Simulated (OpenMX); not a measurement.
# HfN (Fm-3m) in OpenMX: further runs, part 2 of 2

OpenMX 3.8.5. Earlier steps stand in the parts before.

## (3) Single point, PBE, 11.48 Å³/atom

HfN.dat reads:

```
System.CurrrentDirectory             ./
System.Name                          HfN
DATA.PATH                            ./DFT_DATA13
level.of.stdout                      1
level.of.fileout                     0
Species.Number                       2
<Definition.of.Atomic.Species
  Hf  Hf7.0-s3p2d2           Hf_PBE13
  N   N6.0-s2p2              N_PBE13
Definition.of.Atomic.Species>

Atoms.Number                         2
Atoms.SpeciesAndCoordinates.Unit     FRAC
<Atoms.SpeciesAndCoordinates
    1  Hf    0.0000000000    0.0000000000    0.0000000000   6.000  6.000
    2  N     0.5000000000    0.5000000000    0.5000000000   2.500  2.500
Atoms.SpeciesAndCoordinates>

Atoms.UnitVectors.Unit               Ang
<Atoms.UnitVectors
     0.0000000000    2.2560000000    2.2560000000
     2.2560000000    0.0000000000    2.2560000000
     2.2560000000    2.2560000000    0.0000000000
Atoms.UnitVectors>

scf.XcType                           GGA-PBE
scf.SpinPolarization                 off
scf.ElectronicTemperature            580.226
scf.energycutoff                     400.0
scf.maxIter                          100
scf.EigenvalueSolver                 band
scf.Kgrid                            11 11 11
scf.Mixing.Type                      rmm-diisk
scf.Init.Mixing.Weight               0.05
scf.Min.Mixing.Weight                0.001
scf.Max.Mixing.Weight                0.3
scf.Mixing.History                   25
scf.Mixing.StartPulay                8
scf.criterion                        1.0e-8
MD.Type                              nomd
```

Potentials or basis: OpenMX 2013 PBE set, Hf7.0-s3p2d2, N6.0-s2p2, fixed grid of 32 × 32 × 32 points.

Launch:

```console
> openmx HfN.dat -nt 1 > HfN.std
```

It converged, with:

- Free energy: -1742.7587 eV
- Band gap on the k mesh: none (metal or under the smearing width)
- Mulliken charges: Hf +0.79; N -0.79 e

Caveat: Mulliken charges move with the basis; the basis of atomic orbitals isn't converged, which shifts pressures, moduli and gaps.

## (4) Single point, PBE, 11.25 Å³/atom (volume scaled by 0.98)

HfN.dat: that of step 3 with these lines changed.

```diff
@@ -20,5 +20,5 @@
 <Atoms.UnitVectors
-     0.0000000000    2.2560000000    2.2560000000
-     2.2560000000    0.0000000000    2.2560000000
-     2.2560000000    2.2560000000    0.0000000000
+     0.0000000000    2.2408586042    2.2408586042
+     2.2408586042    0.0000000000    2.2408586042
+     2.2408586042    2.2408586042    0.0000000000
 Atoms.UnitVectors>
@@ -28,3 +28,2 @@
 scf.ElectronicTemperature            580.226
-scf.energycutoff                     400.0
 scf.maxIter                          100
@@ -40 +39,3 @@
 MD.Type                              nomd
+scf.Ngrid                            32 32 32
+scf.energycutoff                     400.0
```

Launch:

```console
> openmx HfN.dat -nt 1 > HfN.std
```

Hardware: 1 thread of Arm Neoverse V1, shared host.

Results (log left out):

* Free energy: -1742.7264 eV
* Band gap on the k mesh: none (metal or under the smearing width)
* Mulliken charges: Hf +0.80; N -0.80 e

Caveat: Mulliken charges move with the basis; the basis of atomic orbitals isn't converged, which shifts pressures, moduli and gaps.

## (5) Single point, PBE, 11.71 Å³/atom (volume scaled by 1.02)

HfN.dat: that of step 4 with these lines changed.

```diff
@@ -20,5 +20,5 @@
 <Atoms.UnitVectors
-     0.0000000000    2.2408586042    2.2408586042
-     2.2408586042    0.0000000000    2.2408586042
-     2.2408586042    2.2408586042    0.0000000000
+     0.0000000000    2.2709408328    2.2709408328
+     2.2709408328    0.0000000000    2.2709408328
+     2.2709408328    2.2709408328    0.0000000000
 Atoms.UnitVectors>
```

Launch:

```console
> openmx HfN.dat -nt 1 > HfN.std
```

Results (log left out):

```yaml
Free_energy: -1742.7744 eV
Band_gap_on_the_k_mesh: none (metal or under the smearing width)
Mulliken_charges: Hf +0.79; N -0.79 e
```

Caveat: Mulliken charges move with the basis; the basis of atomic orbitals isn't converged, which shifts pressures, moduli and gaps.

## (6) Single point, PBE, 11.02 Å³/atom (volume scaled by 0.96)

HfN.dat: that of step 5 with these lines changed.

```diff
@@ -20,5 +20,5 @@
 <Atoms.UnitVectors
-     0.0000000000    2.2709408328    2.2709408328
-     2.2709408328    0.0000000000    2.2709408328
-     2.2709408328    2.2709408328    0.0000000000
+     0.0000000000    2.2255097759    2.2255097759
+     2.2255097759    0.0000000000    2.2255097759
+     2.2255097759    2.2255097759    0.0000000000
 Atoms.UnitVectors>
```

Potentials or basis: OpenMX 2013 PBE set, Hf7.0-s3p2d2, N6.0-s2p2, fixed grid of 32 × 32 × 32 points.

Launch:

```console
> openmx HfN.dat -nt 1 > HfN.std
```

It converged, with:

- Free energy: -1742.6755 eV
- Band gap on the k mesh: none (metal or under the smearing width)
- Mulliken charges: Hf +0.81; N -0.81 e

Caveat: Mulliken charges move with the basis; the basis of atomic orbitals isn't converged, which shifts pressures, moduli and gaps.

## (7) Single point, PBE, 11.94 Å³/atom (volume scaled by 1.04)

HfN.dat: that of step 6 with these lines changed.

```diff
@@ -20,5 +20,5 @@
 <Atoms.UnitVectors
-     0.0000000000    2.2255097759    2.2255097759
-     2.2255097759    0.0000000000    2.2255097759
-     2.2255097759    2.2255097759    0.0000000000
+     0.0000000000    2.2856876150    2.2856876150
+     2.2856876150    0.0000000000    2.2856876150
+     2.2856876150    2.2856876150    0.0000000000
 Atoms.UnitVectors>
```

Launch:

```console
> openmx HfN.dat -nt 1 > HfN.std
```

Hardware: 1 thread of Arm Neoverse V1, shared host.

It converged, with:

| Property | Result |
| --- | --- |
| Free energy | -1742.7753 eV |
| Band gap on the k mesh | none (metal or under the smearing width) |
| Mulliken charges | Hf +0.78; N -0.78 e |

Caveat: Mulliken charges move with the basis; the basis of atomic orbitals isn't converged, which shifts pressures, moduli and gaps.

## (8) Single point, PBE, 10.79 Å³/atom (volume scaled by 0.94)

HfN.dat: that of step 7 with these lines changed.

```diff
@@ -20,5 +20,5 @@
 <Atoms.UnitVectors
-     0.0000000000    2.2856876150    2.2856876150
-     2.2856876150    0.0000000000    2.2856876150
-     2.2856876150    2.2856876150    0.0000000000
+     0.0000000000    2.2099462613    2.2099462613
+     2.2099462613    0.0000000000    2.2099462613
+     2.2099462613    2.2099462613    0.0000000000
 Atoms.UnitVectors>
```

Launch:

```console
> openmx HfN.dat -nt 1 > HfN.std
```

It converged, with:

| Item | Value |
| --- | --- |
| Free energy | -1742.6039 eV |
| Band gap on the k mesh | none (metal or under the smearing width) |
| Mulliken charges | Hf +0.81; N -0.81 e |

Caveat: Mulliken charges move with the basis; the basis of atomic orbitals isn't converged, which shifts pressures, moduli and gaps.

## (9) Single point, PBE, 12.17 Å³/atom (volume scaled by 1.06)

HfN.dat: that of step 8 with these lines changed.

```diff
@@ -20,5 +20,5 @@
 <Atoms.UnitVectors
-     0.0000000000    2.2099462613    2.2099462613
-     2.2099462613    0.0000000000    2.2099462613
-     2.2099462613    2.2099462613    0.0000000000
+     0.0000000000    2.3002465274    2.3002465274
+     2.3002465274    0.0000000000    2.3002465274
+     2.3002465274    2.3002465274    0.0000000000
 Atoms.UnitVectors>
```

Potentials or basis: OpenMX 2013 PBE set, Hf7.0-s3p2d2, N6.0-s2p2, fixed grid of 32 × 32 × 32 points.

Launch:

```console
> openmx HfN.dat -nt 1 > HfN.std
```

Hardware: 1 thread of Arm Neoverse V1, shared host.

Results (log left out):

* Free energy: -1742.7623 eV
* Band gap on the k mesh: none (metal or under the smearing width)
* Mulliken charges: Hf +0.78; N -0.78 e

Caveat: Mulliken charges move with the basis; the basis of atomic orbitals isn't converged, which shifts pressures, moduli and gaps.

## (10) Equation of state, PBE

Potentials or basis: OpenMX 2013 PBE set, Hf7.0-s3p2d2, N6.0-s2p2, fixed grid of 32 × 32 × 32 points.

No new run: the results of the series are fitted here.

Results:

| Item | Value |
| --- | --- |
| Equilibrium volume | 11.84 Å³/atom |
| Bulk modulus | 255 GPa |
| Pressure derivative of the bulk modulus | 4.4 (rough: it moves with the points fitted) |

Energy against volume, from the lowest point:
| volume (Å³/atom) | energy (meV/atom) |
| --- | --- |
| 10.793 | 85.71 |
| 11.023 | 49.90 |
| 11.252 | 24.45 |
| 11.482 | 8.31 |
| 11.712 | 0.43 |
| 11.941 | 0.00 |
| 12.171 | 6.49 |

Caveat: volumes in these bases differ from converged ones by about 1 %, for some elements by several; the basis of atomic orbitals isn't converged, which shifts pressures, moduli and gaps. Spin-orbit coupling is left out, which matters for the levels of Hf.

## (11) The reference run

An earlier run on the cell as given: functional PBE; potentials or basis OpenMX 2013 PBE set, Hf7.0-s3p2d2f1, N6.0-s2p2d1, fixed grid of 32 × 32 × 32 points; k mesh 11 × 11 × 11; occupations fermi-dirac, width 0.05 eV; no spin polarisation.

* Band gap on the k mesh: none (metal or under the smearing width)
* Mulliken charges: Hf +0.65; N -0.65 e
